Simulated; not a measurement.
## SnTe: equation of state with LDA

Crystal: SnTe.

```
Te Sn
1.0
     0.00000    3.61115    3.61115
     3.61115    0.00000    3.61115
     3.61115    3.61115    0.00000
Te Sn
1 1
Cartesian
  1.8056 1.8056 1.8056
  0.0000 0.0000 0.0000
```

Measurements of this composition are mostly on another form, of space group No. 225.

- Program: an electronic-structure code
- Task: equation of state
- Functional: LDA
- Potentials or basis: built-in PAW
- Cutoff: 420 eV
- Density cutoff: 1680 eV
- k mesh: 6 × 6 × 6
- Occupations: fermi-dirac, width 0.05 eV
- Spin: no spin polarisation

- Equilibrium volume: 42.96 Å³/atom (rough: see the caveat)
- Bulk modulus: 28 GPa (rough)

Energy against volume, from the lowest point:
| volume (Å³/atom) | energy (meV/atom) |
| --- | --- |
| 44.265 | 0.00 |
| 45.207 | 6.28 |
| 46.149 | 15.43 |
| 47.091 | 27.16 |
| 48.033 | 41.23 |
| 48.974 | 57.41 |
| 49.916 | 75.48 |

All runs of the series together: 16 s on 2 threads of Arm Neoverse V1, with other jobs on the host.

Caveat: the minimum lies near or beyond the end of the volumes run. The run has no spin-orbit coupling, so splittings on Te are missing.
